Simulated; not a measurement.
Crystal: Ta2N.

```
Ta N
1.0
     3.11286    0.00000    0.00000
    -1.55643    2.69582    0.00000
     0.00000    0.00000    4.86984
Ta N
2 1
Direct
  0.33333 0.66667 0.25471
  0.66667 0.33333 0.74529
  0.00000 0.00000 0.00000
```

The cell comes from a database or a generator and needn't be the stable form of this composition.

Base run:

```yaml
Program: an electronic-structure code
Functional: PBE
Potentials_or_basis: all-electron LAPW, scalar-relativistic
Cutoff: 337 eV (chosen from the basis error)
Basis_error_allowed: 0.002 eV/atom
k_mesh: 10 × 10 × 6
Occupations: fermi-dirac, width 0.05 eV
Spin: no spin polarisation
```

Its results: pressure -1.2 GPa; largest force 0.012 eV/Å.

Problem. After a change of settings the same cell gave: pressure -14.5 GPa; largest force 0.446 eV/Å. Which change was it?
A. functional from PBE to r2SCAN
B. functional from PBE to PBEsol
C. functional from PBE to LDA
D. functional from PBE to PBEsol; basis error allowed from 0.002 eV/atom to 0.001 eV/atom

Solution. C.

LDA binds more tightly than PBE, so the same cell stands under less pressure.

Timing: 5 timed runs behind this (inputs of 3 atoms) took 17 to 47 s of wall time each (median 43 s), on 2 threads of Arm Neoverse V1 or Intel Xeon 6975P-C (Granite Rapids). For example: PBEsol single point, 17 s; r2SCAN band structure, 47 s. This isn't a like-for-like benchmark. The hosts were shared, and the program was a development build.
